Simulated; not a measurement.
# MgCl2 (P-3m1): how far a G0W0 gap depends on its settings, part 2 of 2

unnamed code, plane waves. The steps go on from the part before.

**3. From HSE06, 60 empty bands, 80 eV**

input.yaml

```yaml
crystal:
  lattice:
    - [3.6232578137, 0.0, 0.0]
    - [-1.8116289068, 3.1378333111, 0.0]
    - [0.0, 0.0, 5.8374515826]
  atoms:
    - { symbol: Mg, position: [0.0, 0.0, 0.0] }
    - { symbol: Cl, position: [0.3333333333, 0.6666666667, 0.2344268857] }
    - { symbol: Cl, position: [0.6666666667, 0.3333333333, 0.7655731143] }
kpoints:
  mp_grid: { grid: [6, 6, 2] }
hamiltonian:
  xc: hse06
scf:
  occupations: { method: fixed }
gw:
  n_empty_bands: 60
  ecut_chi: 80
  qp_bands: [v1, c1]
  qp_kpoints: band_edges
  screening: { model: godby_needs }
```

Launch:

```bash
$ dft run input.yaml --threads 4 --pin off --max-ram 3686MiB --backend cpu --events-out ev --progress --plain --runs-dir out
```

Log:

```text
Warning: RAYON_NUM_THREADS=4 ignored (pool sized by the plan → 4); use --threads N
Engine: dft, aarch64-unknown-linux-gnu
Pseudopotentials: kind: paw
Pseudopotential: Mg, paw, valence charge 10, recommended cutoff 420 eV (normal), Mg.paw
Pseudopotential: Cl, paw, valence charge 7, recommended cutoff 420 eV (normal), Cl.paw
Functional definition: HSE06
  parameter a = 0.25
  parameter omega = 0.11/bohr
  exchange = pbe_x - a*pbe_x_sr(omega) + a*exact_x_sr(omega)
  correlation = pbe_c
davidson cushion auto → on  (no smearing: the cushion is to keep the highest requested band from converging to the state above it; pin scf.eigensolver.cushion to override)
Crystal: 3 atoms, lattice volume = 66.367 Å³
Basis set: ecut = 420 eV, 1303 PW (Γ)
Bands: 16, of which v1, the nominal top of the filled ones, is band 12 counted from 1 (11 counted from 0)
Symmetry: 12 space group operations
Space group: P-3m1 (ITA 164), of the structure as read, at distance tolerance 4.0e-5 Å
k-points: 14 of 72
Non-local potential: Mg, projectors of the file, l = 0: 3, l = 1: 2, l = 2: 1
Non-local potential: Cl, projectors of the file, l = 0: 2, l = 1: 2, l = 2: 2
PAW form: soft (Blöchl's): semilocal exchange-correlation on the pseudo side does not see the compensation charge
PAW frozen core: Mg, regenerated for the run's functional, and the local potential with it (the file was generated under x = pbe(κ = 0.804, μ = 0.2195149727645171), c = pbe(β = 0.06672455060314922))
PAW frozen core: Cl, regenerated for the run's functional, and the local potential with it (the file was generated under x = pbe(κ = 0.804, μ = 0.2195149727645171), c = pbe(β = 0.06672455060314922))
PAW one-centre angular grid: Mg, 110 points (default); XC on 96 Gauss nodes
PAW one-centre angular grid: Cl, 110 points (default); XC on 64 Gauss nodes
Initial density: superposition of atomic densities (neutral atoms: chi_scale 0, normalization atom), corrected by the library's trained network
Initial wavefunctions: pseudopotential atomic-orbital guess
Functional: x = pbe(κ = 0.804, μ = 0.2195149727645171), c = pbe(β = 0.06672455060314922), warm-up for x = pbe(κ = 0.804, μ = 0.2195149727645171) + 0.25 (exact − pbe) at short range (hse, ω = 0.20786987370883472 Å⁻¹), c = pbe(β = 0.06672455060314922); HSE06 as pw.x's `hse` composes it (authors' and Libxc's form: `xc: wpbeh`)
SCF iter   1: F=—  HF=-4088.363033 eV  |F-HF|=—  |Δ(HF+E_count)|=         —  Δρ=8.36e-4  dr2=4.95e-4  ethr=1.77e-3  ⟨swp⟩=2.0  Hψ=1650  notcnv=0
preconditioner: auto → none  [insulator: Δε(μ)=5.544 eV  Ē_g=13.079 eV  n_scr=22 (ndim 8)  ℏωp=18.2 eV  f_vac=0.066]
iter 2 solved again at ethr=5.97e-8 eV; its pass at ethr=2.06e-6 eV (dr2=1.43e-5 eV) is discarded
SCF iter   2: F=-4088.362632 eV  HF=-4088.362620 eV  |F-HF|=1.23e-5  |Δ(HF+E_count)|=   4.13e-4  Δρ=2.32e-4  dr2=1.45e-5  ethr=5.97e-8  ⟨swp⟩=3.1  Hψ=1261  notcnv=0  defer=2
SCF 1 stopped early in 2 iterations: F = -4088.362632 eV  dr2 = 1.45e-5
Initial density: handed on by an earlier stage of this run
Initial wavefunctions: those handed on with the density
Functional: x = pbe(κ = 0.804, μ = 0.2195149727645171) + 0.25 (exact − pbe) at short range (hse, ω = 0.20786987370883472 Å⁻¹), c = pbe(β = 0.06672455060314922); HSE06 as pw.x's `hse` composes it (authors' and Libxc's form: `xc: wpbeh`)
Exchange kernel: α = 0.2500, screened, ω = 0.2079 Å⁻¹, Wigner–Seitz truncation, v(0) = 1019.3790 eV·Å³, q-mesh 6×6×2, nearest image of the exchange supercell L = 11.67 Å, pair-density grid 15×15×24, without the augmentation charges, whose exchange is taken in its separable form by FFT convolution over the k-point mesh (sized by the pseudopotential files, 24×24×40 at the most), smooth part of the exact exchange by density-matrix convolution
Frozen-core exchange: fock
SCF iter   1: F=—  HF=-4090.218726 eV  |F-HF|=—  |Δ(HF+E_count)|=         —  Δρ=3.70e-3  dr2=5.11e-3  ethr=6.04e-7  ⟨swp⟩=8.1  Hψ=1211  notcnv=0
preconditioner: auto → none  [insulator: Δε(μ)=6.922 eV  Ē_g=14.947 eV  n_scr=22 (ndim 8)  ℏωp=18.2 eV  f_vac=0.067]
SCF iter   2: F=—  HF=-4090.216679 eV  |F-HF|=—  |Δ(HF+E_count)|=   2.05e-3  Δρ=1.54e-3  dr2=1.26e-3  ethr=6.04e-7  ⟨swp⟩=4.0  Hψ=811  notcnv=0
SCF iter   3: F=—  HF=-4090.216485 eV  |F-HF|=—  |Δ(HF+E_count)|=   1.94e-4  Δρ=3.38e-4  dr2=4.12e-4  ethr=6.04e-7  ⟨swp⟩=3.4  Hψ=738  notcnv=0
SCF iter   4: F=—  HF=-4090.219491 eV  |F-HF|=—  |Δ(HF+E_count)|=   3.01e-3  Δρ=3.44e-4  dr2=5.37e-5  ethr=6.04e-7  ⟨swp⟩=4.0  Hψ=800  notcnv=0
SCF iter   5: F=—  HF=-4090.219480 eV  |F-HF|=—  |Δ(HF+E_count)|=   1.18e-5  Δρ=5.49e-5  dr2=3.79e-6  ethr=2.08e-7  ⟨swp⟩=3.0  Hψ=550  notcnv=0
SCF iter   6: F=-4090.219513 eV  HF=-4090.219515 eV  |F-HF|=1.97e-6  |Δ(HF+E_count)|=   3.54e-5  Δρ=5.37e-5  dr2=2.76e-6  ethr=3.41e-9  ⟨swp⟩=4.7  Hψ=921  notcnv=0  defer=1
SCF 2 stopped early in 6 iterations: F = -4090.219513 eV  dr2 = 2.76e-6
hybrid outer 1: dexx = +3.232e-3 eV, tail = 3.07e-5 eV
Exchange kernel: α = 0.2500, screened, ω = 0.2079 Å⁻¹, Wigner–Seitz truncation, v(0) = 1019.3790 eV·Å³, q-mesh 6×6×2, nearest image of the exchange supercell L = 11.67 Å, pair-density grid 15×15×24, without the augmentation charges, whose exchange is taken in its separable form by FFT convolution over the k-point mesh (sized by the pseudopotential files, 24×24×40 at the most), smooth part of the exact exchange by density-matrix convolution
Frozen-core exchange: fock
SCF iter   1: F=—  HF=-4090.219463 eV  |F-HF|=—  |Δ(HF+E_count)|=         —  Δρ=2.57e-5  dr2=3.45e-7  ethr=6.39e-7  ⟨swp⟩=2.2  Hψ=507  notcnv=0
preconditioner: auto → none  [insulator: Δε(μ)=6.953 eV  Ē_g=14.956 eV  n_scr=22 (ndim 8)  ℏωp=18.2 eV  f_vac=0.074]
iter 2 solved again at ethr=1.07e-10 eV; its pass at ethr=1.34e-9 eV (dr2=2.57e-8 eV) is discarded
SCF iter   2: F=-4090.219463 eV  HF=-4090.219463 eV  |F-HF|=5.78e-10  |Δ(HF+E_count)|=   2.88e-8  Δρ=1.01e-5  dr2=4.75e-8  ethr=1.07e-10  ⟨swp⟩=2.1  Hψ=1269  notcnv=0
SCF 3 converged in 2 iterations: F = -4090.219463 eV  dr2 = 4.75e-8
hybrid outer 2: dexx = +1.723e-7 eV, tail = 1.09e-7 eV, Δε = 1.64e-3 eV (about 1.81e-4 eV left of the loop's levels)
NSCF: frozen V_eff on 14 k-points
Exchange-term sweep: 0 of 14 (spin, k) points
Exchange-term sweep: 1 of 14 (spin, k) points
Exchange-term sweep: 2 of 14 (spin, k) points
Exchange-term sweep: 3 of 14 (spin, k) points
Exchange-term sweep: 4 of 14 (spin, k) points
Exchange-term sweep: 5 of 14 (spin, k) points
Exchange-term sweep: 6 of 14 (spin, k) points
Exchange-term sweep: 7 of 14 (spin, k) points
Exchange-term sweep: 8 of 14 (spin, k) points
Exchange-term sweep: 9 of 14 (spin, k) points
Exchange-term sweep: 10 of 14 (spin, k) points
Exchange-term sweep: 11 of 14 (spin, k) points
Exchange-term sweep: 12 of 14 (spin, k) points
Exchange-term sweep: 13 of 14 (spin, k) points
Exchange-term sweep: 14 of 14 (spin, k) points
G₀W₀ screening: q 1/14
G₀W₀ screening: q 2/14 (q-point 11)
G₀W₀ screening: q 3/14 (q-point 12)
G₀W₀ screening: q 4/14 (q-point 3)
G₀W₀ screening: q 5/14 (q-point 4)
G₀W₀ screening: q 6/14 (q-point 5)
G₀W₀ screening: q 7/14 (q-point 6)
G₀W₀ screening: q 8/14 (q-point 9)
G₀W₀ screening: q 9/14 (q-point 10)
G₀W₀ screening: q 10/14 (q-point 7)
G₀W₀ screening: q 11/14 (q-point 8)
G₀W₀ screening: q 12/14 (q-point 13)
G₀W₀ screening: q 13/14 (q-point 14)
G₀W₀ screening: q 14/14 (q-point 2)
G₀W₀ self-energy: k 1/11
G₀W₀ self-energy: k 2/11
G₀W₀ self-energy: k 3/11
G₀W₀ self-energy: k 4/11
G₀W₀ self-energy: k 5/11
G₀W₀ self-energy: k 6/11
G₀W₀ self-energy: k 7/11
G₀W₀ self-energy: k 8/11
G₀W₀ self-energy: k 9/11
G₀W₀ self-energy: k 10/11
G₀W₀ self-energy: k 11/11
hybrid SCF converged: 2 outer / 8 inner (+2 warm-up), last move |dexx| = 1.72e-7 eV, tail = 1.09e-7 eV
Stability not checked: this state was not tested for a lower state beside it, because the functional holds exact exchange (a hybrid, or Hartree-Fock), whose exchange loop this test does not read (fock_operator; see scf.lower_state_search)
Free energy (F): -4090.219463 eV
Frozen-core exchange: fock
Harris-Foulkes:  -4090.219463 eV  (|F-HF|=5.78e-10)
Internal energy: -4090.219463 eV  (E = F + TS)
E sigma→0 (E₀):  -4090.219463 eV
Fermi energy:    1.308926 eV
--- Per-component energies (eV) ---
  E_band       = -461.439542
  E_kinetic    = 400.473755
  E_local      = -2394.733281  (includes V_loc(G=0)·N_el)
  E_nonlocal   = 151.159401
  E_hartree    = 871.386116
  E_xc         = -196.841013
  E_vxc        = -226.308702  (∫ρ·V_xc dr)
  E_exx        = -82.299196  (= α·E_x^exact, valence–valence)
  E_paw        = -1578.279983  (= ΣΔE_a)
  E_vpaw       = 29.790297  (= ΣTr[D̂ρ^β])
  E_aug_tail   = 0.000179  (compensation charges beyond the density's cutoff)
  E_ewald      = -1260.828261
  E_core_change = -0.257181  (= ΣΔE_core)
  E_smearing   = -0.000000  (= −TS)
  E_closure    = -0.000000  (closes the sum)
  Σ components = -4090.219463   (vs F -4090.219463, Δ=0.00e0)
--- Band table (eV; the first three rows and the last of 14) ---
  k-point 0: bands = ["-76.9013", "-41.8044", "-41.7999", "-41.7999", "-13.8712", "-12.9465", "-2.1904", "0.5251", "0.5251", "1.0163", "1.0163", "1.3089", "8.2618", "9.7294"]
  k-point 1: bands = ["-76.9013", "-41.8044", "-41.7999", "-41.7999", "-13.7187", "-13.1433", "-1.3313", "0.0716", "0.6002", "0.6002", "0.9361", "0.9361", "9.4537", "9.7664"]
  k-point 2: bands = ["-76.9012", "-41.8042", "-41.8017", "-41.8004", "-13.7080", "-12.8855", "-1.9834", "-0.2814", "0.2916", "0.2955", "0.9463", "1.2269", "9.2515", "10.5907"]
  k-point 13: bands = ["-76.9009", "-41.8050", "-41.8050", "-41.8032", "-12.8612", "-12.8612", "-1.7765", "-1.6188", "-1.6188", "-0.7980", "0.7320", "0.7320", "10.9528", "11.6224"]
  guard bands above this table: 2 of the run's 16 bands. The solve was not asked for them (output.publish_guard_bands: true or output.eigenvalues: true publishes all)
--- G₀W₀: ω_p = 22.3299 eV, 72 q-points, 60 empty bands' worth ---
  eigenvalues of the whole cell's RPA ε∞ on this k-mesh (on a slab, of 1 + 4πα/V) = 2.3180, 2.4918, 2.4918; static W/v taken at q = 0 is 0.417661
  GN-PPA: 258112/831181 pairs with Re ω̃² < 0 across q-mesh
  bands read: the sum over 72 bands ends inside a degenerate multiplet in 1 slot, whose members it reads at an even weight; the widest, k=12: bands 72 to 73 (counted from 1) at 1/2 each
  gw.qp_kpoints: band_edges: 11 of 14 stored k-points solved, in 1 pass; an edge of the gap read off the rows below is read off those points alone
    valence top: of the k-points left out ik 13 came nearest to being solved in a further pass, in band 12 (counted from 1, as in the quasiparticle table): it holds the edge there only if its correction is more favourable than any solved in that band by at least 0.577 eV; those differ by 0.142 eV
    conduction bottom: of the k-points left out ik 10 came nearest to being solved in a further pass, in band 13 (counted from 1, as in the quasiparticle table): it holds the edge there only if its correction is more favourable than any solved in that band by at least 1.944 eV; those differ by 0.420 eV
    ik  band        ε_KS         Σx   Σc(E_QP)       V_xc       Z   E_QP_lin       E_QP  E_QP is
     0    12      1.3089   -21.5900     2.5663   -18.3225  0.8367     0.6053     0.6077  root
     0    13      8.2618    -6.5431    -3.1665   -10.5665  0.8721     9.1217     9.1186  root
     1    12      0.9361   -21.3785     2.5325   -18.1406  0.8374     0.2283     0.2307  root
     1    13      9.4537    -7.2947    -3.2912   -11.6537  0.8658    10.5266    10.5215  root
     2    12      1.2269   -21.5404     2.5753   -18.2554  0.8366     0.5147     0.5172  root
     2    13      9.2515    -7.1637    -3.2202   -11.3515  0.8674    10.2232    10.2191  root
     3    12      0.8251   -21.2579     2.5487   -17.9868  0.8371     0.1001     0.1027  root
     3    13     10.0628    -7.6728    -3.3490   -12.2111  0.8624    11.2588    11.2522  root
     4    12      0.8571   -21.1705     2.6074   -17.8060  0.8361     0.0971     0.1000  root
     4    13      9.8612    -5.8777    -3.1940   -10.2160  0.8695    11.0112    11.0055  root
     5    12      0.5916   -21.0490     2.5815   -17.7113  0.8365    -0.1675    -0.1646  root
     5    13      9.8153    -6.3923    -3.2230   -10.7986  0.8680    11.0048    10.9986  root
     6    12      0.6657   -21.1500     2.5754   -17.8313  0.8365    -0.0804    -0.0776  root
     6    13      9.4543    -5.5189    -3.1278    -9.7684  0.8720    10.5814    10.5761  root
     7    12      0.5315   -20.8948     2.6432   -17.4521  0.8356    -0.2712    -0.2681  root
     7    13      9.4513    -6.1255    -3.1606   -10.4393  0.8702    10.6102    10.6045  root
     8    12      1.0060   -21.3311     2.5954   -17.9985  0.8363     0.2661     0.2688  root
     8    13     10.4544    -7.8964    -3.3813   -12.5010  0.8603    11.6849    11.6777  root
    11    12      0.7340   -21.1428     2.6186   -17.7575  0.8359    -0.0358    -0.0328  root
    11    13     10.2421    -7.0145    -3.2623   -11.5540  0.8649    11.5266    11.5192  root
    12    12      0.1755   -20.5713     2.6790   -17.0489  0.8349    -0.6718    -0.6679  root
    12    13     10.1502    -6.0497    -3.1722   -10.4271  0.8695    11.3620    11.3555  root
```

It took 41 s on 4 threads of Arm Neoverse N1, shared host; peak memory 0.97 GiB.

With 60 empty bands and 80 eV for the screening, the 6×6×2 mesh shows 6.95 eV for HSE06 and 8.51 eV for the quasiparticles (+1.56 eV). The renormalisation factors Z of the two edge bands lie between 0.83 and 0.87.

**4. From LDA, 30 empty bands, 10 eV**

Edit input.yaml of step 3 so:

```diff
@@ -12,3 +12,3 @@
 hamiltonian:
-  xc: hse06
+  xc: lda
 scf:
@@ -16,6 +16,6 @@
 gw:
-  n_empty_bands: 60
-  ecut_chi: 80
+  n_empty_bands: 30
+  ecut_chi: 10
   qp_bands: [v1, c1]
   qp_kpoints: band_edges
-  screening: { model: godby_needs }
+  screening: { model: contour_deformation }
```

Launch:

```bash
$ dft run input.yaml --threads 4 --pin off --max-ram 3686MiB --backend cpu --events-out ev --progress --plain --runs-dir out
```

Log, shortened:

```text
Warning: RAYON_NUM_THREADS=4 ignored (pool sized by the plan → 4); use --threads N
[...]
Pseudopotentials: kind: paw
Pseudopotential: Mg, paw, valence charge 10, recommended cutoff 420 eV (normal), Mg.paw
Pseudopotential: Cl, paw, valence charge 7, recommended cutoff 420 eV (normal), Cl.paw
Functional definition: SPW92
[...]
Crystal: 3 atoms, lattice volume = 66.367 Å³
Basis set: ecut = 420 eV, 1303 PW (Γ)
Bands: 16, of which v1, the nominal top of the filled ones, is band 12 counted from 1 (11 counted from 0)
Symmetry: 12 space group operations
Space group: P-3m1 (ITA 164), of the structure as read, at distance tolerance 4.0e-5 Å
k-points: 14 of 72
[...]
SCF iter   1: F=—  HF=-3995.404258 eV  |F-HF|=—  |Δ(HF+E_count)|=         —  Δρ=6.82e-3  dr2=2.51e-2  ethr=1.77e-3  ⟨swp⟩=5.3  Hψ=1059  notcnv=0  defer=23
[...]
     6    12      1.4468   -21.0848     2.9380   -16.9583  0.8439     0.2453     0.2582  root
     6    13      8.4754    -5.9027    -3.2462   -11.0533  0.8566    10.4081    10.3799  root
     7    12      1.3188   -20.7765     3.0290   -16.4968  0.8397     0.0528     0.0681  root
     7    13      8.4448    -6.5196    -3.2629   -11.7268  0.8558    10.4189    10.3891  root
     8    12      1.7793   -21.2662     2.9544   -17.1113  0.8437     0.5656     0.5789  root
     8    13      9.3734    -8.4409    -3.4434   -13.9728  0.8493    11.5015    11.4618  root
    11    12      1.5175   -21.0668     2.9895   -16.8506  0.8420     0.2766     0.2908  root
    11    13      9.1992    -7.4742    -3.3704   -12.9376  0.8522    11.3300    11.2922  root
    12    12      0.9697   -20.4251     3.0815   -16.0479  0.8365    -0.3431    -0.3260  root
    12    13      9.1337    -6.4583    -3.3434   -11.7661  0.8539    11.1301    11.0980  root
    13    12      1.5225   -21.1533     2.9936   -16.9341  0.8422     0.2827     0.2969  root
    13    13      9.8720    -8.4994    -3.5066   -14.3187  0.8480    12.2360    12.1848  root
```

It took 6.1 s on 4 threads of Arm Neoverse N1, shared host; peak memory 0.28 GiB.

The run ends with 7.98 eV on its mesh, which is not to be quoted. The screening cutoff is far too low to describe local fields.

**5. From LDA, 100000 empty bands, 80 eV**

Edit input.yaml of step 4 so:

```diff
@@ -16,4 +16,4 @@
 gw:
-  n_empty_bands: 30
-  ecut_chi: 10
+  n_empty_bands: 100000
+  ecut_chi: 80
   qp_bands: [v1, c1]
```

Launch:

```bash
$ dft run input.yaml --threads 4 --pin off --max-ram 3686MiB --backend cpu --events-out ev --progress --plain --runs-dir out
```

Log:

```text
Error: inconsistent input (gw.n_empty_bands, basis.ecutwfc): the count of 100012 bands up to the last of gw.n_empty_bands exceeds the smallest per-k basis n_pw = 1256 of the GW NSCF pass (the SCF k-mesh) (at k = [0.000000, 0.000000, -0.500000] in reciprocal lattice vectors) — raise basis.ecutwfc, or ask for fewer bands where the run can do with them
```

It took 0.09 s on 4 threads of Arm Neoverse N1, shared host; peak memory 0.08 GiB.

The program ended this run without a value; the message names the cause. The input asks for more bands than the basis holds.

**6. All runs side by side**

What follows sums up all 2 parts.

| start | potentials | frequencies | empty bands | cutoff (eV) | mesh | Kohn-Sham gap (eV) | G0W0 gap (eV) |
| --- | --- | --- | --- | --- | --- | --- | --- |
| HSE06 | PAW | full | 30 | 40 | 6×6×2 | 6.95 | 8.48 |
| HSE06 | PAW | pole | 60 | 80 | 6×6×2 | 6.95 | 8.51 |

Gaps are those on each run's own mesh. Runs that failed or were set aside have no row.

Over the runs in the table the G0W0 gap on the mesh spans 8.48 to 8.51 eV, and the shift from the starting levels +1.52 to +1.56 eV; where more than one setting differs between two runs, no single one explains their difference. No extrapolation in bands, cutoff or mesh was made for G0W0.
